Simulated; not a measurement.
# SiO2 (P3_121): reference runs, part 2 of 2

The steps go on from the part before.

## 3. Single point, PBE (atoms moved at random, drawn with an rms of 0.05 Å)

Contents of input.yaml:

```yaml
crystal:
  lattice:
    - [4.9149661767, 0.0, 0.0]
    - [-2.4574830884, 4.2564855678, 0.0]
    - [0.0, 0.0, 5.43130114]
  atoms:
    - { symbol: Si, position: [0.47258, 0.005401, 0.332549] }
    - { symbol: Si, position: [-0.001627, 0.471035, 0.664302] }
    - { symbol: Si, position: [0.527787, 0.536886, 0.002755] }
    - { symbol: O, position: [0.857533, 0.606563, 0.885378] }
    - { symbol: O, position: [0.730657, 0.146489, 0.547029] }
    - { symbol: O, position: [0.402593, 0.264281, 0.215079] }
    - { symbol: O, position: [0.149731, 0.723009, 0.444939] }
    - { symbol: O, position: [0.583754, 0.852764, 0.120726] }
    - { symbol: O, position: [0.265342, 0.40471, 0.78643] }
kpoints:
  mp_grid: { grid: [6, 6, 5] }
scf:
  occupations: { method: fermi_dirac, width: 0.05 }
hamiltonian:
  xc: pbe
  pseudopotentials: { kind: all_electron, lapw: { basis_error: 0.001 } }
output:
  forces: true
  stress: true
  eigenvalues: true
  populations: true
```

Potentials or basis: all-electron LAPW, scalar-relativistic.

Started as:

```sh
> dft run input.yaml --threads 8 --pin off --max-ram 24576MiB --backend cpu --events-out ev --progress --plain --runs-dir out
```

What it wrote:

```text
Warning: RAYON_NUM_THREADS=8 ignored (pool sized by the plan → 8); use --threads N
Si: projections on atomic orbitals take those of the free atom 1s2 2s2 2p6 3s2 3p2, of charge +0.00 (hamiltonian.pseudopotentials.projection_atoms)
O: projections on atomic orbitals take those of the free atom 1s2 2s2 2p4, of charge +0.00 (hamiltonian.pseudopotentials.projection_atoms)
LAPW: plane waves up to 12.399 Å⁻¹, error target 1.0e-3 eV per atom; small_component_spin mean_spin; O in spheres of 0.755 Å, 8 of its electrons in bands, Dirac shells []; Si in spheres of 0.816 Å, 12 of its electrons in bands, Dirac shells [] (how accurate: hamiltonian.pseudopotentials.lapw.basis_error, Limitations)
Engine: dft, x86_64-unknown-linux-gnu
Pseudopotentials: kind: all_electron
Pseudopotential: Si, LAPW, valence charge 12, lapw/all_electron/scalar/gaussian/Si, Koelling and Harmon's equation, gaussian nucleus
Pseudopotential: O, LAPW, valence charge 8, lapw/all_electron/scalar/gaussian/O, Koelling and Harmon's equation, gaussian nucleus
Functional definition: PBE
  parameter kappa = 0.804
  parameter beta = 0.06672455060314922
  exchange = pbe_x(kappa = kappa, mu = beta*pi^2/3)
  correlation = pbe_c(beta = beta)
Crystal: 9 atoms, lattice volume = 113.625 Å³
Basis set: ecut = 585.7501679943026 eV, 3669 PW (Γ), exchange–correlation at level 2
Bands: 51, of which v1, the nominal top of the filled ones, is band 42 counted from 1 (41 counted from 0)
Symmetry: 1 space group operations
Space group: P1 (ITA 1), of the structure as read, at distance tolerance 4.8e-5 Å
k-points: 92 of 180 (time reversal used)
Non-local potential: Si, projectors of the file, none
Non-local potential: O, projectors of the file, none
Initial density: superposition of atomic densities (chi_scale 0.1, normalization cell, long waves kept (reshape's long-wave potential 0.06 eV rms))
Initial wavefunctions: plane waves of lowest kinetic energy (no species holds an atomic orbital)
Functional: x = pbe(κ = 0.804, μ = 0.2195149727645171), c = pbe(β = 0.06672455060314922)
iter 1 solved again at ethr=2.65e-2 eV; its pass at ethr=1.00e-1 eV (dr2=2.22e1 eV) is discarded
SCF iter   1: F=—  HF=-35986.437506 eV  |F-HF|=—  |Δ(HF+E_count)|=         —  Δρ=1.45e-1  dr2=2.22e1  ethr=2.65e-2  ⟨swp⟩=2.1  Hψ=33504  notcnv=0
preconditioner: auto → Resta (q_TF=auto, 2.594 Å⁻¹)  ε∞=2.7  [insulator: Δε(μ)=7.776 eV  Ē_g=18.550 eV  σ=0.050 eV  W_gap=1.00  n_scr=28 (ndim 8)  ℏωp=24.1 eV  f_vac=0.109  D(μ)=0.00/eV (n_scr^D=0)  ε∞_Penn≈2.7]
iter 2 solved again at ethr=8.68e-4 eV; its pass at ethr=2.64e-2 eV (dr2=7.29e-1 eV) is discarded
SCF iter   2: F=—  HF=-35977.156549 eV  |F-HF|=—  |Δ(HF+E_count)|=    9.28e0  Δρ=3.36e-2  dr2=7.28e-1  ethr=8.68e-4  ⟨swp⟩=2.0  Hψ=24917  notcnv=0
SCF iter   3: F=—  HF=-35977.037856 eV  |F-HF|=—  |Δ(HF+E_count)|=         —  Δρ=2.34e-2  dr2=5.71e-1  ethr=8.67e-4  ⟨swp⟩=3.0  Hψ=13468  notcnv=0
the basis was enlarged: its passes take 1.1 MiB over the memory plan, 8 of 8 planned eigensolver slots
SCF iter   4: F=—  HF=-35977.046208 eV  |F-HF|=—  |Δ(HF+E_count)|=   8.35e-3  Δρ=5.59e-3  dr2=2.83e-2  ethr=6.80e-4  ⟨swp⟩=3.0  Hψ=14260  notcnv=0
SCF iter   5: F=—  HF=-35977.052851 eV  |F-HF|=—  |Δ(HF+E_count)|=   6.64e-3  Δρ=1.62e-3  dr2=2.51e-3  ethr=3.36e-5  ⟨swp⟩=3.0  Hψ=14260  notcnv=0
SCF iter   6: F=—  HF=-35977.054336 eV  |F-HF|=—  |Δ(HF+E_count)|=   1.48e-3  Δρ=3.40e-4  dr2=1.84e-4  ethr=2.99e-6  ⟨swp⟩=3.0  Hψ=14071  notcnv=0
SCF iter   7: F=—  HF=-35977.054814 eV  |F-HF|=—  |Δ(HF+E_count)|=   4.78e-4  Δρ=1.09e-4  dr2=1.20e-5  ethr=2.19e-7  ⟨swp⟩=3.0  Hψ=13629  notcnv=0
SCF iter   8: F=—  HF=-35977.054828 eV  |F-HF|=—  |Δ(HF+E_count)|=   1.34e-5  Δρ=5.36e-5  dr2=2.77e-6  ethr=1.43e-8  ⟨swp⟩=3.0  Hψ=13449  notcnv=0
SCF iter   9: F=—  HF=-35977.054829 eV  |F-HF|=—  |Δ(HF+E_count)|=   1.73e-6  Δρ=1.50e-5  dr2=2.55e-7  ethr=3.30e-9  ⟨swp⟩=3.0  Hψ=13432  notcnv=0
SCF iter  10: F=-35977.054830 eV  HF=-35977.054830 eV  |F-HF|=6.45e-8  |Δ(HF+E_count)|=   9.61e-7  Δρ=4.93e-6  dr2=3.02e-8  ethr=3.04e-10  ⟨swp⟩=3.0  Hψ=13525  notcnv=0
SCF 1 converged in 10 iterations: F = -35977.054830 eV  dr2 = 3.02e-8
SCF converged after 10 iterations
Free energy (F): -35977.054830 eV
Harris-Foulkes:  -35977.054830 eV  (|F-HF|=6.45e-8)
Internal energy: -35977.054830 eV  (E = F + TS)
E sigma→0 (E₀):  -35977.054830 eV
Fermi energy:    6.237340 eV
--- Per-component energies (eV) ---
  E_band       = -8480.303401
  E_kinetic    = 36032.513513
  E_xc         = -3115.394425
  E_electrostatic = -68894.173918  (all electrons and nuclei)
  E_smearing   = -0.000000  (= −TS)
  E_closure    = 0.000000  (closes the sum)
  E_atoms      = -35905.991669  (free atoms, spherical and without spin; not in F)
  Σ components = -35977.054830   (vs F -35977.054830, Δ=0.00e0)
  Basis errors (estimates in eV, not in F): energy 5.4e-4 per atom: plane waves 5.0e-4 (3.2e-4 summed), levels above the bands 4.3e-77, relativity 1.0e-7, radial functions 3.8e-5, core shells 2.3e-10; eigenvalues (radial functions only) 5.5e-6; not estimated: angular momenta, meshes, grids; target (lapw.basis_error) 1.0e-3; muffin-tin radii O 0.755 Å, Si 0.816 Å
--- Forces (eV/Å), atoms counted from 1 ---
  atom   1  Si    -0.55371430    -0.41971842    -0.15828620
  atom   2  Si     0.03759307     0.50098189     1.51338037
  atom   3  Si     0.43789745    -1.52529862    -0.42445675
  atom   4  O      1.42827402    -0.57957876    -1.22568414
  atom   5  O      0.18392153    -0.09443560     0.46840815
  atom   6  O     -0.04571080     0.39123434    -0.11294424
  atom   7  O     -0.42502217     0.18275421     0.05227767
  atom   8  O     -0.24049954     1.41217144     0.23016071
  atom   9  O     -0.82274278     0.13190307    -0.34285006
  max |Σ_I F_I| component: 1.35e-5 eV/Å
--- Stress (GPa, compression-positive) ---
        3.755634       0.533100       0.796791
        0.533100       7.011913       0.805780
        0.796791       0.805780       4.018828
  P = ⅓ Tr σ = 4.9288 GPa (49.288 kbar)
--- Band table (eV; the first three rows and the last of 92) ---
  k-point 0: bands = ["-500.3927", "-500.2517", "-500.2355", "-500.2120", "-500.1988", "-500.1936", "-129.1779", "-128.9864", "-128.8426", "-85.2480", "-85.2362", "-85.2321", "-85.0585", "-85.0408", "-85.0341", "-84.9048", "-84.9002", "-84.8958", "-16.1922", "-14.8020", "-14.5211", "-14.1073", "-14.0614", "-13.7727", "-5.1244", "-4.8152", "-2.2333", "-2.1269", "-2.0459", "-1.7940", "0.2014", "0.3777", "0.4896", "0.7731", "1.7161", "1.7613", "1.7900", "2.1689", "2.1953", "2.4920", "2.8363", "2.9348", "9.0772", "12.2955", "12.5009", "12.8233", "13.0338", "14.2639", "14.5650", "15.3770", "15.6401"]
  k-point 1: bands = ["-500.3927", "-500.2517", "-500.2355", "-500.2120", "-500.1988", "-500.1936", "-129.1779", "-128.9864", "-128.8426", "-85.2480", "-85.2362", "-85.2321", "-85.0585", "-85.0408", "-85.0341", "-84.9048", "-84.9002", "-84.8958", "-16.1186", "-15.1132", "-14.2934", "-14.0950", "-14.0499", "-13.7722", "-5.6488", "-4.1378", "-2.3387", "-2.2075", "-2.1965", "-1.5795", "0.1768", "0.4915", "0.5534", "0.9025", "1.5472", "1.6500", "1.7398", "1.8536", "2.1576", "2.5819", "2.9103", "3.0907", "9.4705", "12.2250", "12.4579", "12.4984", "13.2747", "14.1142", "14.3777", "15.2396", "15.5403"]
  k-point 2: bands = ["-500.3927", "-500.2517", "-500.2355", "-500.2120", "-500.1988", "-500.1936", "-129.1779", "-128.9864", "-128.8426", "-85.2480", "-85.2362", "-85.2321", "-85.0585", "-85.0408", "-85.0341", "-84.9048", "-84.9002", "-84.8958", "-15.9208", "-15.4984", "-14.1787", "-14.0746", "-13.9752", "-13.7710", "-6.0160", "-3.3534", "-2.6462", "-2.3699", "-2.3176", "-1.3390", "0.3121", "0.5629", "0.6519", "1.0935", "1.2858", "1.3657", "1.5170", "1.7555", "1.9943", "2.8118", "3.0022", "3.1610", "10.4433", "11.5981", "12.2100", "12.5348", "13.2743", "13.7832", "14.5276", "14.9101", "15.1262"]
  k-point 91: bands = ["-500.3927", "-500.2517", "-500.2355", "-500.2120", "-500.1988", "-500.1936", "-129.1779", "-128.9864", "-128.8426", "-85.2480", "-85.2362", "-85.2321", "-85.0585", "-85.0408", "-85.0340", "-84.9048", "-84.9002", "-84.8958", "-15.7199", "-15.1950", "-14.5931", "-14.1638", "-14.0269", "-13.9434", "-5.0925", "-3.9509", "-3.0752", "-2.1606", "-1.6749", "-1.6319", "-0.0181", "0.0239", "0.7488", "0.9953", "1.2209", "1.6814", "1.9714", "2.1139", "2.2913", "2.5285", "2.6303", "2.9511", "11.8661", "12.3418", "12.6899", "13.1163", "13.3548", "13.5475", "13.7264", "14.1985", "14.6236"]
--- Löwdin populations: 9 sites ---
  site symbol       q [e]
     0     Si     12.1890
     1     Si     12.2109
     2     Si     12.2002
     3      O      8.7890
     4      O      8.7905
     5      O      8.7927
     6      O      8.7964
     7      O      8.7976
     8      O      8.7909
  spilling = 0.007142 (of n_electrons = 90.000000)
```

It took 1.8 min on 8 threads of Intel Xeon Platinum 8259CL at 2.50GHz (Skylake/Cascade Lake), shared host; peak memory 2.4 GiB.

What came out:

```
Free energy            : -35977.0548 eV
Pressure               : 4.9 GPa
Largest force          : 1.969 eV/Å
Band gap on the k mesh : 5.84 eV, indirect (least direct gap 6.14 eV)
Loewdin charges        : Si +1.81, +1.79, +1.80; O -0.79, -0.80 e
```

Forces in eV/Å, atoms in the order of the input:
```
Si  -0.554 -0.420 -0.158
Si   0.038  0.501  1.513
Si   0.438 -1.525 -0.424
O    1.428 -0.580 -1.226
O    0.184 -0.094  0.468
O   -0.046  0.391 -0.113
O   -0.425  0.183  0.052
O   -0.240  1.412  0.230
O   -0.823  0.132 -0.343
```

Caveat: the atomic charges don't sum to the cell's charge; an odd mesh through Γ misses points on the zone boundary, where band edges often lie.
